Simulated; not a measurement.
## Hf$_{2}$Cu at several levels of theory

One geometry, relaxed with PBE, and single points on it; plane waves with PAW potentials, scalar-relativistic unless the row names spin-orbit coupling. No spin polarisation. Meshes are on the primitive cell of 3 atoms. Gaps are the least over mesh and band path; pressure is positive in compression. Smearing is Gaussian, 0.10 eV.

```cif
data_structure
_symmetry_space_group_name_H-M 'I4/mmm'
_symmetry_Int_Tables_number 139
_cell_length_a 3.1814
_cell_length_b 3.1814
_cell_length_c 11.1870
_cell_angle_alpha 90.000
_cell_angle_beta 90.000
_cell_angle_gamma 90.000
_cell_volume 113.23
loop_
_atom_site_label
_atom_site_type_symbol
_atom_site_symmetry_multiplicity
_atom_site_Wyckoff_symbol
_atom_site_fract_x
_atom_site_fract_y
_atom_site_fract_z
_atom_site_occupancy
Hf1 Hf 4 e 0.00000 0.00000 0.34359 1
Cu1 Cu 2 a 0.00000 0.00000 0.00000 1
```

```json
{"level": "PBE", "cutoff (eV)": "420", "k mesh": "18×18×18", "gap (eV)": "0", "pressure (GPa)": "0.0", "rough cost with bands (core-min)": "2.7"}
```

What do r2SCAN, PBEsol give on the same cell?

```tsv
level	cutoff (eV)	k mesh	gap (eV)	pressure (GPa)	rough cost with bands (core-min)
r2SCAN	500	18×18×18	0	-2.2	4
PBEsol	420	18×18×18	0	-5.2	2.8
```

Spin-orbit coupling is left out except in a row that names it, which matters for the bands of heavy elements.

Hardware used for the timed runs behind this: one thread of Intel Xeon Platinum 8488C (Sapphire Rapids). The hosts were shared, and the program was a development build.
